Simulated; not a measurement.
# ScCuO2: how the settings move a relaxation

Aim: see which settings change the result for ScCuO2, by how much, and at what cost.

Program: an electronic-structure code. Level of theory: reference: DFT, PBEsol, PAW with the program's default frozen-core files, scalar-relativistic; relaxation of cell and atoms. These are calculated values, not measurements.

1 further run of the same task is left out (set aside as unsound or not needed). Runs told in other sessions of the task aren't counted.

### Step 1. The starting structure

Symmetry: R-3m, No. 166, trigonal system. The conventional cell has a = 3.216 Å, b = 3.216 Å, c = 17.089 Å, α = 90.00°, β = 90.00°, γ = 120.00°. Sc (site symmetry -3m) has 6 O at 2.13 Å in its first shell of neighbours. Around Cu (site symmetry -3m) lie 2 O at 1.80 Å. O (site symmetry 3m) is surrounded by 1 Cu at 1.80 Å and 3 Sc at 2.13 Å.

Structure file:

```cif
data_structure
_symmetry_space_group_name_H-M 'P 1'
_symmetry_Int_Tables_number 1
_cell_length_a 5.9912
_cell_length_b 5.9912
_cell_length_c 5.9912
_cell_angle_alpha 31.132
_cell_angle_beta 31.132
_cell_angle_gamma 31.132
_cell_volume 51.01
loop_
_atom_site_label
_atom_site_type_symbol
_atom_site_fract_x
_atom_site_fract_y
_atom_site_fract_z
_atom_site_occupancy
Sc1 Sc 0.50000 0.50000 0.50000 1
Cu1 Cu 0.00000 0.00000 0.00000 1
O1 O 0.10520 0.10520 0.10520 1
O2 O 0.89480 0.89480 0.89480 1
```

### Step 2. Reference

Contents of input.yaml:

```yaml
crystal:
  lattice:
    - [1.60775000001, 0.92823489529, 5.6963333333]
    - [-1.60775000001, 0.92823489529, 5.6963333333]
    - [0.0, -1.85646979059, 5.6963333333]
  atoms:
    - { symbol: Sc, position: [0.5, 0.5, 0.5] }
    - { symbol: Cu, position: [0.0, 0.0, 0.0] }
    - { symbol: O, position: [0.1052, 0.1052, 0.1052] }
    - { symbol: O, position: [0.8948, 0.8948, 0.8948] }
kpoints:
  mp_grid: { grid: [10, 10, 10] }
scf:
  occupations: { method: fermi_dirac, width: 0.1 }
hamiltonian:
  xc: pbesol
  pseudopotentials: { kind: paw }
relax:
  f_tol: 0.002
  max_steps: 80
  cell: {}
output:
  forces: true
  stress: true
  write_density: true
  write_potential: true
  elf: true
  volumetric_format: npy
```

Command:

```bash
$ dft run input.yaml --threads 1 --pin off --max-ram 3072MiB --backend cpu --events-out ev --progress --plain --runs-dir out
```

From the output:

```text
[...]
Basis set: ecut = 420 eV, 1003 PW (Γ), FFT grids on a1−a2, a2, −a2+a3, exchange–correlation on 48×90×48 points (8 copies of the dense FFT grid, shifted against one another)
[...]
k-points: 116 of 1000
[...]
SCF iter   1: F=—  HF=-9826.360673 eV  |F-HF|=—  |Δ(HF+E_count)|=         —  Δρ=1.72e-2  dr2=1.15e-1  ethr=1.77e-3  ⟨swp⟩=4.5  Hψ=10684  notcnv=0
preconditioner: auto → none  [insulator: Δε(μ)=1.950 eV  Ē_g=13.266 eV  σ=0.100 eV  W_gap=1.00  n_scr=16 (ndim 8)  ℏωp=29.4 eV  f_vac=0.015  D(μ)=0.00/eV (n_scr^D=0)  ε∞_Penn≈5.9]
SCF iter   2: F=—  HF=-9826.363643 eV  |F-HF|=—  |Δ(HF+E_count)|=   2.97e-3  Δρ=1.84e-2  dr2=1.34e-1  ethr=2.74e-4  ⟨swp⟩=2.0  Hψ=6032  notcnv=0
[...]
relax step   1: F+E_penalty+E_count = -9826.33363725 eV  Δ(F+E_penalty+E_count) = +0.000e0 eV  max|allowed force component| = 7.873e-1 eV/Å  Δτ_max = 0.0000 Å  P = -2.868 GPa  Ω = 51.006 Å³  (7 SCF iters, dr2 threshold 1.00e-7 eV, accepted)
[...]
relax step   2: F+E_penalty+E_count = -9826.36400793 eV  Δ(F+E_penalty+E_count) = -3.037e-2 eV  max|allowed force component| = 1.461e-1 eV/Å  Δτ_max = 0.0313 Å  P = -0.138 GPa  Ω = 50.339 Å³  energy of the carried Pulay correction = +2.144e-3 eV  (6 SCF iters,
[...]
relax step   3: F+E_penalty+E_count = -9826.36737291 eV  Δ(F+E_penalty+E_count) = -3.365e-3 eV  max|allowed force component| = 7.940e-2 eV/Å  Δτ_max = 0.0018 Å  P = +0.383 GPa  Ω = 50.069 Å³  energy of the carried Pulay correction = +3.022e-3 eV  (6 SCF iters,
[...]
relax step   4: F+E_penalty+E_count = -9826.36766602 eV  Δ(F+E_penalty+E_count) = -2.931e-4 eV  max|allowed force component| = 6.358e-4 eV/Å  Δτ_max = 0.0012 Å  P = -0.021 GPa  Ω = 50.152 Å³  energy of the carried Pulay correction = +2.752e-3 eV  (5 SCF iters,
Basis set: ecut = 420 eV, 1003 PW (Γ), FFT grids on a1−a2, a2, −a2+a3, exchange–correlation on 48×80×48 points (8 copies of the dense FFT grid, shifted against one another)
[...]
relax step   5: F+E_penalty+E_count = -9826.36519148 eV  Δ(F+E_penalty+E_count) = +2.475e-3 eV  max|allowed force component| = 9.928e-4 eV/Å  Δτ_max = 0.0000 Å  P = -0.101 GPa  Ω = 50.152 Å³  stress off target by 1.50e-1 GPa  SCF on the basis re-selected at th
[...]
relax step   6: F+E_penalty+E_count = -9826.36529977 eV  Δ(F+E_penalty+E_count) = -1.083e-4 eV  max|allowed force component| = 1.938e-4 eV/Å  Δτ_max = 0.0000 Å  P = -0.000 GPa  Ω = 50.121 Å³  energy of the carried Pulay correction = +9.786e-5 eV  (4 SCF iters,
[...]
SCF iter   5: F=—  HF=-9826.365235 eV  |F-HF|=—  |Δ(HF+E_count)|=  1.24e-10  Δρ=6.26e-7  dr2=1.28e-10  ethr=4.30e-12  ⟨swp⟩=2.0  Hψ=4417  notcnv=0
SCF iter   6: F=-9826.365235 eV  HF=-9826.365235 eV  |F-HF|=9.09e-12  |Δ(HF+E_count)|=  6.37e-11  Δρ=2.40e-7  dr2=1.55e-11  ethr=1.00e-12  ⟨swp⟩=5.1  Hψ=12720  notcnv=0
[...]
relax step   7: F+E_penalty+E_count = -9826.36523541 eV  Δ(F+E_penalty+E_count) = +6.437e-5 eV  max|allowed force component| = 1.763e-4 eV/Å  Δτ_max = 0.0000 Å  P = -0.002 GPa  Ω = 50.121 Å³  stress off target by 3.76e-3 GPa  SCF on the basis re-selected at th
[...]
SCF converged after 6 iterations
Free energy (F): -9826.365235 eV
[...]
E sigma→0 (E₀):  -9826.365233 eV
[...]
Fermi energy:    10.766071 eV
[...]
  P = ⅓ Tr σ = -0.0016 GPa (-0.016 kbar)
[...]
--- Relaxed structure (5 steps of the walk, 5 accepted, 2 SCFs on fresh bases) ---
[...]
```

Run time: 30 s. Hardware: 1 thread of Intel Xeon 6975P-C (Granite Rapids), shared host; peak memory 0.52 GiB.

### Step 3. A further run, with the input changed

input.yaml, as its differences from that of step 2:

```diff
@@ -11,5 +11,6 @@
 kpoints:
-  mp_grid: { grid: [10, 10, 10] }
+  mp_grid: { grid: [6, 6, 6] }
 scf:
-  occupations: { method: fermi_dirac, width: 0.1 }
+  occupations: { method: fixed }
+  lower_state_search: standard
 hamiltonian:
@@ -24,5 +25 @@
   stress: true
-  write_density: true
-  write_potential: true
-  elf: true
-  volumetric_format: npy
```

Command:

```bash
$ dft run input.yaml --threads 1 --pin off --max-ram 3072MiB --backend cpu --events-out ev --progress --plain --runs-dir out
```

What it wrote:

```text
basis.fft_grid_basis auto: the FFT boxes are laid along the combinations [[1, 0, -1], [0, 1, -1], [0, 0, 1]] of the cell's own vectors, 3.216, 3.216 and 5.991 Å long. The dense box has 24×24×45 points. Along the cell's own vectors, as sized, it would have 45×45×45, 3.52 times as many. Of the 12 symmetry operations that the crystal satisfies within crystal.symmetry.tolerance (time reversal apart; of a slab, those that keep its plane) the dense box along the cell's own vectors carries 12, and the one as laid loses 8 of those. basis.fft_grid_basis: typed keeps the cell's own vectors: state it where this run's energies or levels are differenced outside the engine with another run's, or held beside a run that keeps those vectors.
Engine: dft
Pseudopotentials: kind: paw
Pseudopotential: Sc, paw, valence charge 11, recommended cutoff 420 eV (normal), Sc.paw
Pseudopotential: Cu, paw, valence charge 19, recommended cutoff 420 eV (normal), Cu.paw
Pseudopotential: O, paw, valence charge 6, recommended cutoff 420 eV (normal), O.paw
Functional definition: PBEsol
  exchange = pbesol_x
  correlation = pbesol_c
Crystal: 4 atoms, lattice volume = 51.006 Å³
Basis set: ecut = 420 eV, 1003 PW (Γ), FFT grids on a1−a3, a2−a3, a3, exchange–correlation on 48×48×90 points (8 copies of the dense FFT grid, shifted against one another)
Bands: 26, of which v1, the nominal top of the filled ones, is band 21 counted from 1 (20 counted from 0)
Symmetry: 12 space group operations
Space group: R-3m (ITA 166), of the structure as read, at distance tolerance 3.7e-5 Å
k-points: 32 of 216
Non-local potential: Sc, projectors of the file, l = 0: 3, l = 1: 2, l = 2: 3, l = 3: 1
Non-local potential: Cu, projectors of the file, l = 0: 3, l = 1: 2, l = 2: 3, l = 3: 1
Non-local potential: O, projectors of the file, l = 0: 2, l = 1: 2, l = 2: 1
PAW form: soft (Blöchl's): semilocal exchange-correlation on the pseudo side does not see the compensation charge
PAW frozen core: Sc, regenerated for the run's functional, and the local potential with it (the file was generated under x = pbe(κ = 0.804, μ = 0.2195149727645171), c = pbe(β = 0.06672455060314922))
PAW frozen core: Cu, regenerated for the run's functional, and the local potential with it (the file was generated under x = pbe(κ = 0.804, μ = 0.2195149727645171), c = pbe(β = 0.06672455060314922))
PAW frozen core: O, regenerated for the run's functional, and the local potential with it (the file was generated under x = pbe(κ = 0.804, μ = 0.2195149727645171), c = pbe(β = 0.06672455060314922))
PAW one-centre angular grid: Sc, 590 points (default); XC on 64 Gauss nodes
PAW one-centre angular grid: Cu, 590 points (default); XC on 64 Gauss nodes
PAW one-centre angular grid: O, 110 points (default); XC on 64 Gauss nodes
Initial density: superposition of atomic densities (neutral atoms: chi_scale 0, normalization atom), corrected by the library's trained network
Initial wavefunctions: pseudopotential atomic-orbital guess
Functional: x = pbesol(κ = 0.804, μ = 0.12345679012345678), c = pbesol(β = 0.046)
SCF iter   1: F=—  HF=-9826.360526 eV  |F-HF|=—  |Δ(HF+E_count)|=         —  Δρ=1.72e-2  dr2=1.15e-1  ethr=1.77e-3  ⟨swp⟩=3.8  Hψ=2783  notcnv=0  defer=55
preconditioner: auto → none  [insulator: Δε(μ)=1.950 eV  Ē_g=13.272 eV  n_scr=16 (ndim 8)  ℏωp=29.4 eV  f_vac=0.015  ε∞_Penn≈5.9]
SCF iter   2: F=—  HF=-9826.363405 eV  |F-HF|=—  |Δ(HF+E_count)|=   2.88e-3  Δρ=1.84e-2  dr2=1.34e-1  ethr=2.74e-4  ⟨swp⟩=2.0  Hψ=1582  notcnv=0  defer=84
SCF iter   3: F=—  HF=-9826.334176 eV  |F-HF|=—  |Δ(HF+E_count)|=   2.92e-2  Δρ=3.65e-3  dr2=4.57e-3  ethr=2.74e-4  ⟨swp⟩=2.0  Hψ=1212  notcnv=0  defer=87
SCF iter   4: F=—  HF=-9826.333458 eV  |F-HF|=—  |Δ(HF+E_count)|=   7.18e-4  Δρ=9.52e-4  dr2=3.01e-4  ethr=1.09e-5  ⟨swp⟩=2.0  Hψ=1272  notcnv=0  defer=62
automatic band count: iteration 4 solves 25 bands in place of 26: the levels show a gap, and the empty bands left out lie too high to hold charge; the band table lists the bands solved (type scf.n_extra_bands for more)
SCF iter   5: F=—  HF=-9826.333443 eV  |F-HF|=—  |Δ(HF+E_count)|=   1.56e-5  Δρ=4.26e-4  dr2=3.81e-5  ethr=7.16e-7  ⟨swp⟩=2.0  Hψ=1409  notcnv=0  defer=61
SCF iter   6: F=—  HF=-9826.333450 eV  |F-HF|=—  |Δ(HF+E_count)|=   7.10e-6  Δρ=1.41e-4  dr2=3.15e-6  ethr=9.06e-8  ⟨swp⟩=2.5  Hψ=1258  notcnv=0
SCF iter   7: F=-9826.333452 eV  HF=-9826.333452 eV  |F-HF|=5.38e-9  |Δ(HF+E_count)|=   2.11e-6  Δρ=1.27e-5  dr2=4.73e-8  ethr=2.38e-10  ⟨swp⟩=3.1  Hψ=3290  notcnv=0
SCF 1 converged in 7 iterations: F = -9826.333452 eV  dr2 = 4.73e-8
relax step   1: F+E_penalty+E_count = -9826.33345199 eV  Δ(F+E_penalty+E_count) = +0.000e0 eV  max|allowed force component| = 7.874e-1 eV/Å  Δτ_max = 0.0000 Å  P = -2.866 GPa  Ω = 51.006 Å³  (7 SCF iters, dr2 threshold 1.00e-7 eV, accepted)
[... 13 lines left out ...]
relax step   2: F+E_penalty+E_count = -9826.36381166 eV  Δ(F+E_penalty+E_count) = -3.036e-2 eV  max|allowed force component| = 1.458e-1 eV/Å  Δτ_max = 0.0314 Å  P = -0.139 GPa  Ω = 50.341 Å³  energy of the carried Pulay correction = +2.139e-3 eV  (6 SCF iters, dr2 threshold 4.00e-7 eV, accepted)
[... 11 lines left out ...]
relax step   3: F+E_penalty+E_count = -9826.36717841 eV  Δ(F+E_penalty+E_count) = -3.367e-3 eV  max|allowed force component| = 7.947e-2 eV/Å  Δτ_max = 0.0018 Å  P = +0.383 GPa  Ω = 50.070 Å³  energy of the carried Pulay correction = +3.016e-3 eV  (6 SCF iters, dr2 threshold 4.00e-7 eV, accepted)
[... 10 lines left out ...]
relax step   4: F+E_penalty+E_count = -9826.36747281 eV  Δ(F+E_penalty+E_count) = -2.944e-4 eV  max|allowed force component| = 5.936e-4 eV/Å  Δτ_max = 0.0012 Å  P = -0.021 GPa  Ω = 50.153 Å³  energy of the carried Pulay correction = +2.747e-3 eV  (5 SCF iters, dr2 threshold 4.00e-7 eV, accepted)
[... 12 lines left out ...]
relax step   5: F+E_penalty+E_count = -9826.36496840 eV  Δ(F+E_penalty+E_count) = +2.504e-3 eV  max|allowed force component| = 9.509e-4 eV/Å  Δτ_max = 0.0000 Å  P = -0.101 GPa  Ω = 50.153 Å³  stress off target by 1.50e-1 GPa  SCF on the basis re-selected at this cell (its energy is not comparable with the rows above)  (7 SCF iters)
[... 10 lines left out ...]
relax step   6: F+E_penalty+E_count = -9826.36507675 eV  Δ(F+E_penalty+E_count) = -1.083e-4 eV  max|allowed force component| = 1.925e-4 eV/Å  Δτ_max = 0.0000 Å  P = -0.000 GPa  Ω = 50.123 Å³  energy of the carried Pulay correction = +9.794e-5 eV  (4 SCF iters, dr2 threshold 5.59e-8 eV, accepted)
[... 9 lines left out ...]
relax step   7: F+E_penalty+E_count = -9826.36499103 eV  Δ(F+E_penalty+E_count) = +8.572e-5 eV  max|allowed force component| = 1.915e-4 eV/Å  Δτ_max = 0.0000 Å  P = -0.002 GPa  Ω = 50.123 Å³  stress off target by 3.70e-3 GPa  SCF on the basis re-selected at this cell (its energy is not comparable with the rows above)  (6 SCF iters)
basis re-selected at this cell: Δ(F+E_penalty+E_count) = +8.572e-5 eV, ΔP = -0.001 GPa vs the last step (what re-selecting the basis moved, of the pressure what is left beyond the Pulay correction that the steps carried, after the strain that the cell walked since its last selection, with what the two solves' SCF thresholds leave and, on support functions, any second-order correction that the steps lacked; it is no measure of the basis error at this ecutwfc). This SCF's stress stands 3.70e-3 GPa from its target on what of the cell is left free (relax.cell.stress_tol is 5.00e-2 GPa) and its largest allowed force component is 1.91e-4 eV/Å (relax.f_tol is 2.00e-3 eV/Å): within both
SCF converged after 6 iterations
Free energy (F): -9826.364991 eV
Harris-Foulkes:  -9826.364991 eV  (|F-HF|=9.09e-12)
Internal energy: -9826.364991 eV  (E = F + TS)
E sigma→0 (E₀):  -9826.364991 eV
Fermi energy:    9.573732 eV
--- Per-component energies (eV) ---
  E_band       = -622.833659
  E_kinetic    = 913.461391
  E_local      = -6561.019285  (includes V_loc(G=0)·N_el)
  E_nonlocal   = 572.985726
  E_hartree    = 2762.100736
  E_xc         = -338.567805
  E_vxc        = -431.624534  (∫ρ·V_xc dr)
  E_paw        = -2865.377273  (= ΣΔE_a)
  E_vpaw       = -640.843585  (= ΣTr[D̂ρ^β])
  E_aug_tail   = 0.005221  (compensation charges beyond the density's cutoff)
  E_ewald      = -4310.359505
  E_core_change = 0.405803  (= ΣΔE_core)
  E_smearing   = -0.000000  (= −TS)
  E_closure    = -0.000000  (closes the sum)
  Σ components = -9826.364991   (vs F -9826.364991, Δ=0.00e0)
--- Forces (eV/Å), atoms counted from 1 ---
  atom   1  Sc     0.00000000     0.00000000     0.00000000
  atom   2  Cu    -0.00000000     0.00000000     0.00000000
  atom   3  O     -0.00000000     0.00000000    -0.00019150
  atom   4  O      0.00000000    -0.00000000     0.00019150
  max |Σ_I F_I| component: 5.78e-18 eV/Å
--- Stress (GPa, compression-positive) ---
       -0.000438       0.000000       0.000000
        0.000000      -0.000438      -0.000000
        0.000000      -0.000000      -0.003700
  P = ⅓ Tr σ = -0.0015 GPa (-0.015 kbar)
--- The result so far, ahead of a search for a lower minimum behind the relaxation; the run's own can be another ---
--- Relaxed structure (5 steps of the walk, 5 accepted, 2 SCFs on fresh bases) ---
  F+E_penalty+E_count = -9826.36499103 eV   max|allowed force component| = 1.915e-4 eV/Å   (the final SCF, on the basis selected at the relaxed cell)
  cell:  # Å, volume = 50.1227 Å³
    - [1.6011105767704212, 0.9244016224991086, 5.644180613390766]
    - [-1.6011105767704212, 0.9244016224991086, 5.644180613390766]
    - [-9.838050705497185e-34, -1.8488032450031702, 5.6441806133899535]
  atoms:
    - { symbol: Sc, position: [0.49999999999999994, 0.49999999999999994, 0.4999999999999999] }
    - { symbol: Cu, position: [-3.1474394143067874e-21, -3.1474394143066926e-21, -3.147439414284951e-21] }
    - { symbol: O, position: [0.10700041023813205, 0.10700041023813205, 0.10700041023813202] }
    - { symbol: O, position: [0.892999589761868, 0.892999589761868, 0.8929995897618677] }
--- Search for a lower minimum behind the relaxation: the rows below count on from the relaxation's ---
SCF iter   1: F=—  HF=-9826.391965 eV  |F-HF|=—  |Δ(HF+E_count)|=         —  Δρ=1.73e-2  dr2=1.12e-1  ethr=1.77e-3  ⟨swp⟩=3.7  Hψ=2755  notcnv=0  defer=55
preconditioner: auto → none  [insulator: Δε(μ)=2.066 eV  Ē_g=13.405 eV  n_scr=16 (ndim 8)  ℏωp=29.7 eV  f_vac=0.014  ε∞_Penn≈5.9]
SCF iter   2: F=—  HF=-9826.392551 eV  |F-HF|=—  |Δ(HF+E_count)|=   5.86e-4  Δρ=1.79e-2  dr2=1.19e-1  ethr=2.68e-4  ⟨swp⟩=2.1  Hψ=1582  notcnv=0  defer=85
SCF iter   3: F=—  HF=-9826.366078 eV  |F-HF|=—  |Δ(HF+E_count)|=   2.65e-2  Δρ=4.26e-3  dr2=6.18e-3  ethr=2.68e-4  ⟨swp⟩=2.0  Hψ=1211  notcnv=0  defer=87
SCF iter   4: F=—  HF=-9826.365045 eV  |F-HF|=—  |Δ(HF+E_count)|=   1.03e-3  Δρ=9.33e-4  dr2=2.76e-4  ethr=1.47e-5  ⟨swp⟩=2.0  Hψ=1272  notcnv=0  defer=62
automatic band count: iteration 4 solves 25 bands in place of 26: the levels show a gap, and the empty bands left out lie too high to hold charge; the band table lists the bands solved (type scf.n_extra_bands for more)
SCF iter   5: F=—  HF=-9826.365034 eV  |F-HF|=—  |Δ(HF+E_count)|=   1.03e-5  Δρ=4.02e-4  dr2=3.21e-5  ethr=6.57e-7  ⟨swp⟩=2.0  Hψ=1409  notcnv=0  defer=60
SCF iter   6: F=—  HF=-9826.364989 eV  |F-HF|=—  |Δ(HF+E_count)|=   4.51e-5  Δρ=1.35e-4  dr2=2.82e-6  ethr=7.65e-8  ⟨swp⟩=2.6  Hψ=1378  notcnv=0
SCF iter   7: F=-9826.364991 eV  HF=-9826.364991 eV  |F-HF|=1.22e-8  |Δ(HF+E_count)|=   1.82e-6  Δρ=1.39e-5  dr2=5.90e-8  ethr=2.38e-10  ⟨swp⟩=2.0  Hψ=2502  notcnv=0
SCF 1 converged in 7 iterations: F = -9826.364991 eV  dr2 = 5.90e-8
SCF converged after 6 iterations
Free energy (F): -9826.364991 eV
Harris-Foulkes:  -9826.364991 eV  (|F-HF|=9.09e-12)
Internal energy: -9826.364991 eV  (E = F + TS)
E sigma→0 (E₀):  -9826.364991 eV
Fermi energy:    9.573732 eV
--- Per-component energies (eV) ---
  E_band       = -622.833659
  E_kinetic    = 913.461391
  E_local      = -6561.019285  (includes V_loc(G=0)·N_el)
  E_nonlocal   = 572.985726
  E_hartree    = 2762.100736
  E_xc         = -338.567805
  E_vxc        = -431.624534  (∫ρ·V_xc dr)
  E_paw        = -2865.377273  (= ΣΔE_a)
  E_vpaw       = -640.843585  (= ΣTr[D̂ρ^β])
  E_aug_tail   = 0.005221  (compensation charges beyond the density's cutoff)
  E_ewald      = -4310.359505
  E_core_change = 0.405803  (= ΣΔE_core)
  E_smearing   = -0.000000  (= −TS)
  E_closure    = -0.000000  (closes the sum)
  Σ components = -9826.364991   (vs F -9826.364991, Δ=0.00e0)
--- Forces (eV/Å), atoms counted from 1 ---
  atom   1  Sc     0.00000000     0.00000000     0.00000000
  atom   2  Cu    -0.00000000     0.00000000     0.00000000
  atom   3  O     -0.00000000     0.00000000    -0.00019150
  atom   4  O      0.00000000    -0.00000000     0.00019150
  max |Σ_I F_I| component: 5.78e-18 eV/Å
--- Stress (GPa, compression-positive) ---
       -0.000438       0.000000       0.000000
        0.000000      -0.000438      -0.000000
        0.000000      -0.000000      -0.003700
  P = ⅓ Tr σ = -0.0015 GPa (-0.015 kbar)
--- Relaxed structure (5 steps of the walk, 5 accepted, 2 SCFs on fresh bases) ---
  F+E_penalty+E_count = -9826.36499103 eV   max|allowed force component| = 1.915e-4 eV/Å   (the final SCF, on the basis selected at the relaxed cell)
  cell:  # Å, volume = 50.1227 Å³
    - [1.6011105767704212, 0.9244016224991086, 5.644180613390766]
    - [-1.6011105767704212, 0.9244016224991086, 5.644180613390766]
    - [-9.838050705497185e-34, -1.8488032450031702, 5.6441806133899535]
  atoms:
    - { symbol: Sc, position: [0.49999999999999994, 0.49999999999999994, 0.4999999999999999] }
    - { symbol: Cu, position: [-3.1474394143067874e-21, -3.1474394143066926e-21, -3.147439414284951e-21] }
    - { symbol: O, position: [0.10700041023813205, 0.10700041023813205, 0.10700041023813202] }
    - { symbol: O, position: [0.892999589761868, 0.892999589761868, 0.8929995897618677] }
```

It took 9.3 s on 1 thread of Intel Xeon 6975P-C (Granite Rapids), shared host; peak memory 0.42 GiB.

### Step 4. Checking the result

The run converged and reported no error, with warnings (end state compared). That alone doesn't make the input a sound one.

Fixed occupations are right only where a gap separates filled from empty bands at every k-point. This system has one (2.19 eV on the mesh), so they are sound here.

The occupations need no remedy; a run with other occupations serves as a check.

Changing the k-point mesh, smearing and search for lower states hardly moves the energy: +0.1 meV/atom.

### Step 5. All runs together

| run | ending | energy change | pressure (GPa) | gap (eV) | force (eV/Å) | cycles | time |
| --- | --- | --- | --- | --- | --- | --- | --- |
| reference | converged | 0 | 0.0 | 2.19 | 0.00 | 41 | 30 s |
| 1: mp_grid.grid [6, 6, 6], occupations.method fixed, lower_state_search standard | converged | +0.1 meV/atom (σ→0) | 0.0 | 2.19 | 0.00 | 48 | 9.3 s |

Times don't compare one to one where runs were asked for different outputs or read a saved state (see the inputs); cycles may leave out searches for a lower state.

**Reading.** Changing the k-point mesh, smearing and search for lower states hardly moves the energy: +0.1 meV/atom.
